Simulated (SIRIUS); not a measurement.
Crystal: PbI2.

```
Pb I
1.0
     4.55500    0.00000    0.00000
    -2.27750    3.94475    0.00000
     0.00000    0.00000    6.97700
Pb I
1 2
Direct
  0.00000 0.00000 0.00000
  0.66667 0.33333 0.73500
  0.33333 0.66667 0.26500
```

Base run:

```yaml
Program: SIRIUS 7.12.0
Functional: PBEsol
Potentials_or_basis: all-electron FP-LAPW
Cutoff: 157 eV
Basis: apw+lo standard
k_mesh: 7 × 7 × 4
Occupations: fermi-dirac, width 0.05 eV
Spin: no spin polarisation
```

Its results: band gap on the k mesh 2.12 eV, direct; largest force 0.009 eV/Å.

Task: The run is repeated on the same cell with these changes: functional from PBEsol to LDA. What comes out?

Result: Band gap on the k mesh 2.04 eV, direct; largest force 0.069 eV/Å.

Caveats: spin-orbit coupling is left out, which as a rule narrows the gap of such compounds by several tenths of an eV.

Wall times with 3 atoms in the input: LDA band structure, 4.7 min; PBEsol band structure, 5 min. They ran on one thread of Intel Xeon Platinum 8259CL (Skylake/Cascade Lake). Each time covers all that its run computed. The hosts were shared, so the times are rough.
